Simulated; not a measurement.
Crystal: NbC (Niobocarbide).

```xyz
2
Lattice="0.0000 2.2346 2.2346 2.2346 0.0000 2.2346 2.2346 2.2346 0.0000" Properties=species:S:1:pos:R:3 pbc="T T T"
Nb    0.0000    0.0000    0.0000
C     2.2346    2.2346    2.2346
```

Base run:

| Quantity | Value |
| --- | --- |
| Program | unnamed code |
| Functional | PBEsol |
| Potentials or basis | all-electron LAPW, scalar-relativistic |
| Cutoff | 288 eV (chosen from the basis error) |
| Basis error allowed | 0.001 eV/atom |
| k mesh | 10 × 10 × 10 |
| Occupations | fermi-dirac, width 0.05 eV |
| Spin | no spin polarisation |

Its results: pressure -4.2 GPa.

Q: After a change of settings the same cell gave: pressure 3.2 GPa. Which change was it?
A. functional from PBEsol to LDA
B. functional from PBEsol to RPBE
C. functional from PBEsol to PBE
D. functional from PBEsol to revPBE

A: C.

PBE binds less tightly than PBEsol, so the same cell stands under more pressure.

Timing: 6 timed runs behind this (inputs of 2 atoms) took 8.5 to 14 s of wall time each (median 12 s), on one thread of Arm Neoverse V1. The hosts were shared, and the program was a development build.
